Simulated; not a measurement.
**ZrGa15As16: frames of a relaxation, Zr_Ga, charge +0, atoms relaxed at the host's cell**

All numbers are calculated (PBEsol, collinear spin, no spin-orbit coupling; PAW set soft_2, 420 eV, k-mesh 2×2×2 shifted by half a step), not measured.

Positions in Å and forces in eV/Å; free energies count from the last frame.

```
32
Lattice="5.658 5.658 -5.658 -5.658 -5.658 -5.658 -5.658 5.658 5.658" Properties=species:S:1:pos:R:3:forces:R:3 pbc="T T T" step=1 dE=0.453eV
Zr   -2.829    0.000   -2.829    0.000    0.000    0.000
Ga    0.000    2.829   -2.829    0.105    0.105   -0.009
Ga    2.829    5.658   -2.829    0.000    0.000    0.000
Ga   -2.829    5.658   -2.829    0.000    0.000    0.000
Ga   -5.658    0.000    0.000   -0.105    0.009    0.105
Ga   -2.829    2.829    0.000   -0.009    0.105    0.105
Ga    0.000    5.658    0.000   -0.105   -0.009   -0.105
Ga   -2.829    2.829   -5.658    0.009    0.105   -0.105
Ga    0.000    2.829   -8.487   -0.105   -0.105   -0.009
Ga    0.000    0.000   -5.658    0.105    0.009   -0.105
Ga    2.829    2.829   -5.658    0.009   -0.105    0.105
Ga   -5.658    2.829    2.829    0.105   -0.105    0.009
Ga   -8.487    0.000   -2.829    0.000    0.000    0.000
Ga   -5.658    2.829   -2.829   -0.105    0.105    0.009
Ga    0.000    0.000    0.000    0.105   -0.009    0.105
Ga   -2.829   -2.829   -5.658   -0.009   -0.105   -0.105
As   -1.414   -1.414   -4.243    0.962   -0.962   -0.962
As    1.414    1.414   -4.243    0.030   -0.026    0.026
As    4.243    4.243   -4.243   -0.026    0.026    0.030
As   -1.414    4.243   -4.243   -0.026    0.030    0.026
As   -4.243   -1.414   -1.414   -0.962   -0.962    0.962
As   -1.414    1.414   -1.414    0.962    0.962    0.962
As    1.414    4.243   -1.414    0.026    0.026   -0.030
As   -1.414    1.414   -7.072   -0.026   -0.026   -0.030
As   -4.243   -4.243   -4.243    0.026   -0.030    0.026
As   -4.243    4.243   -1.414    0.026    0.030   -0.026
As   -1.414    7.072   -1.414   -0.026   -0.030   -0.026
As   -4.243    1.414    1.414    0.026   -0.026    0.030
As   -1.414    4.243    1.414   -0.030    0.026    0.026
As   -4.243    1.414   -4.243   -0.962    0.962   -0.962
As   -4.243    4.243    4.243    0.030    0.026   -0.026
As   -7.072    1.414   -1.414   -0.030   -0.026   -0.026
```

```
32
Lattice="5.658 5.658 -5.658 -5.658 -5.658 -5.658 -5.658 5.658 5.658" Properties=species:S:1:pos:R:3:forces:R:3 pbc="T T T" step=2 dE=0.050eV
Zr   -2.829    0.000   -2.829    0.000    0.000    0.000
Ga    0.042    2.871   -2.828   -0.039   -0.039    0.033
Ga    2.829    5.658   -2.829    0.000    0.000    0.000
Ga   -2.829    5.658   -2.829    0.000    0.000    0.000
Ga   -5.700    0.000    0.042    0.039   -0.033   -0.039
Ga   -2.828    2.871    0.042    0.033   -0.039   -0.039
Ga   -0.042    5.658   -0.042    0.039    0.033    0.039
Ga   -2.829    2.871   -5.700   -0.033   -0.039    0.039
Ga   -0.042    2.787   -8.486    0.039    0.039    0.033
Ga    0.042    0.000   -5.700   -0.039   -0.033    0.039
Ga    2.828    2.787   -5.615   -0.033    0.039   -0.039
Ga   -5.615    2.787    2.828   -0.039    0.039   -0.033
Ga   -8.487    0.000   -2.829    0.000    0.000    0.000
Ga   -5.700    2.871   -2.829    0.039   -0.039   -0.033
Ga    0.042    0.000    0.042   -0.039    0.033   -0.039
Ga   -2.828   -2.871   -5.700    0.033    0.039    0.039
As   -1.312   -1.517   -4.346   -0.264    0.264    0.264
As    1.406    1.396   -4.225    0.047   -0.023    0.023
As    4.225    4.262   -4.252   -0.023    0.023    0.047
As   -1.433    4.235   -4.225   -0.023    0.047    0.023
As   -4.346   -1.517   -1.312    0.264    0.264   -0.264
As   -1.312    1.517   -1.312   -0.264   -0.264   -0.264
As    1.433    4.262   -1.406    0.023    0.023   -0.047
As   -1.433    1.396   -7.064   -0.023   -0.023   -0.047
As   -4.225   -4.235   -4.225    0.023   -0.047    0.023
As   -4.225    4.235   -1.433    0.023    0.047   -0.023
As   -1.433    7.081   -1.433   -0.023   -0.047   -0.023
As   -4.225    1.396    1.406    0.023   -0.023    0.047
As   -1.406    4.262    1.433   -0.047    0.023    0.023
As   -4.346    1.517   -4.346    0.264   -0.264    0.264
As   -4.252    4.262    4.225    0.047    0.023   -0.023
As   -7.064    1.396   -1.433   -0.047   -0.023   -0.023
```

```
32
Lattice="5.658 5.658 -5.658 -5.658 -5.658 -5.658 -5.658 5.658 5.658" Properties=species:S:1:pos:R:3:forces:R:3 pbc="T T T" step=4 dE=0.000eV
Zr   -2.829    0.000   -2.829    0.000    0.000    0.000
Ga    0.032    2.861   -2.827   -0.001   -0.001    0.004
Ga    2.829    5.658   -2.829    0.000    0.000    0.000
Ga   -2.829    5.658   -2.829    0.000    0.000    0.000
Ga   -5.690   -0.002    0.032    0.001   -0.004   -0.001
Ga   -2.827    2.861    0.032    0.004   -0.001   -0.001
Ga   -0.032    5.660   -0.032    0.001    0.004    0.001
Ga   -2.831    2.861   -5.690   -0.004   -0.001    0.001
Ga   -0.032    2.797   -8.485    0.001    0.001    0.004
Ga    0.032   -0.002   -5.690   -0.001   -0.004    0.001
Ga    2.827    2.797   -5.626   -0.004    0.001   -0.001
Ga   -5.626    2.797    2.827   -0.001    0.001   -0.004
Ga   -8.487    0.000   -2.829    0.000    0.000    0.000
Ga   -5.690    2.861   -2.831    0.001   -0.001   -0.004
Ga    0.032    0.002    0.032   -0.001    0.004   -0.001
Ga   -2.827   -2.861   -5.690    0.004    0.001    0.001
As   -1.339   -1.490   -4.319    0.002   -0.002   -0.002
As    1.410    1.399   -4.228    0.002    0.000    0.000
As    4.228    4.259   -4.247    0.000    0.000    0.002
As   -1.430    4.239   -4.228    0.000    0.002    0.000
As   -4.319   -1.490   -1.339   -0.002   -0.002    0.002
As   -1.339    1.490   -1.339    0.002    0.002    0.002
As    1.430    4.259   -1.410    0.000    0.000   -0.002
As   -1.430    1.399   -7.068    0.000    0.000   -0.002
As   -4.228   -4.239   -4.228    0.000   -0.002    0.000
As   -4.228    4.239   -1.430    0.000    0.002    0.000
As   -1.430    7.076   -1.430    0.000   -0.002    0.000
As   -4.228    1.399    1.410    0.000    0.000    0.002
As   -1.410    4.259    1.430   -0.002    0.000    0.000
As   -4.319    1.490   -4.319   -0.002    0.002   -0.002
As   -4.247    4.259    4.228    0.002    0.000    0.000
As   -7.068    1.399   -1.430   -0.002    0.000    0.000
```

Caveats: a carrier lies in a band of the host or at its edge, so the energy may hold band filling.

Cost: 5 timed runs behind this took 1.5 s to 2.3 min of wall time each (median 8.4 s), on 8 threads of Arm Neoverse V1. Among them: PBEsol cell relaxation (2 atoms), 2.8 s; PBEsol phonon run, 8.4 s; PBEsol single point (32 atoms), 9.3 s; PBEsol relaxation (32 atoms), 2.3 min. Launch command: `dft run input.yaml --threads 8 --pin off --max-ram 16384MiB --backend cpu --events-out ev --progress --plain --runs-dir out`. Each time covers all that its run computed. The machines were shared with other jobs. The program was a development build.
